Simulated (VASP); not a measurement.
Set up this calculation in VASP 6.6.1, as the native input.

```yaml
Task: single point
Functional: PBEsol
Potentials_or_basis: VASP PAW PBE potentials, release 64 (Al, H)
Cutoff: 520 eV
k_mesh: 2 × 2 × 2
Occupations: fermi-dirac, width 0.05 eV
Spin: no spin polarisation
Dipole_correction: no
Further_INCAR_settings: LREAL = Auto; ALGO = Normal; EDIFF = 1e-07; NBANDS = 46
```

The structure of AlH3 lies in POSCAR:

```
AlH3
1.0
   -4.3115400000     -2.4892690000      3.8229600000
    4.3115400000     -2.4892690000      3.8229600000
    0.0000000000      4.9785380000      3.8229600000
Al H
8 24
Direct
   -0.0044709082      0.0049224872      0.0216778704
    0.5224768243      0.4892172465      0.5010866017
    0.4720777639      0.4810536751      0.0125339093
   -0.0238111778     -0.0149512345      0.5162981439
    0.5091236311      0.0063566383      0.5037561338
   -0.0014083724      0.4765415016     -0.0007363267
   -0.0057372540      0.5150511418      0.4892840573
    0.5265460281      0.0462767971     -0.0514990342
    0.4857744167      0.5829554703      0.7343232445
    0.7591207057      0.3976953217      0.5369500596
    0.5831398172      0.7483939955      0.4058110719
    0.6391815483      0.4365857240      0.2386592454
    0.2648139412      0.5592331046      0.4111999879
    0.4540466194      0.2293705176      0.5717359380
    0.8563583198      0.0435165046      0.7654316396
    0.2433785910      0.9274729054      0.5797815209
    0.0641977577      0.2488649532      0.5272024240
    0.0839424829      0.9215782232      0.2596769418
    0.7429149645      0.1080605970      0.4805842770
    1.0406724956      0.7575949873      0.6683029233
    0.8697256929      0.5595117090      0.2783661304
    0.2268795811      0.3817198469      0.0948607181
    0.0388599890      0.7340640229      0.9966210526
    0.0309433805      0.4108772324      0.7596829341
    0.7312493314      0.5673403801      0.9335550141
    0.8766190002      0.2372186931      0.0835067727
    0.4523467955      0.0786288200      0.2565293545
    0.7574823941      0.9456982057      0.1131606645
    0.5706610311      0.2917815588      0.8814940457
    0.5905439533      0.9188025338      0.7332613351
    0.2615886528      0.0168501139      0.9202920597
    0.5146629355      0.7763327797     -0.0266874305
```

These files were run (other wordings do the same):

INCAR

```
SYSTEM = AlH3
PREC = Accurate
ENCUT = 520
EDIFF = 1E-7
ISMEAR = -1
SIGMA = 0.05
LREAL = Auto
LASPH = .True.
NELM = 100
ALGO = Normal
ISIF = 2
LWAVE = .False.
LCHARG = .False.
GGA = PS
NBANDS = 46
```

KPOINTS

```
Automatic mesh
0
Gamma
  2 2 2
  0 0 0
```

Potentials or basis: VASP PAW PBE potentials, release 64 (Al, H).

Launch:

```sh
$ cat potpaw_PBE.64/Al/POTCAR potpaw_PBE.64/H/POTCAR > POTCAR
$ mpirun -np 1 vasp_std > vasp.out
```

It gave:

The pressure is 4.8 GPa and the largest force is 3.386 eV/Å. The band gap on the k mesh is 1.42 eV, indirect (least direct gap 1.76 eV).

Caveat: the k mesh is coarse (spacing up to 0.50 Å⁻¹), so the values aren't converged; the PAW data sets were made with another functional, which shifts forces and pressure a little.

It took 3 min on 1 thread of Intel(R) Xeon(R) Platinum 8488C (Sapphire Rapids), with other jobs on the host, peak memory 0.35 GiB.
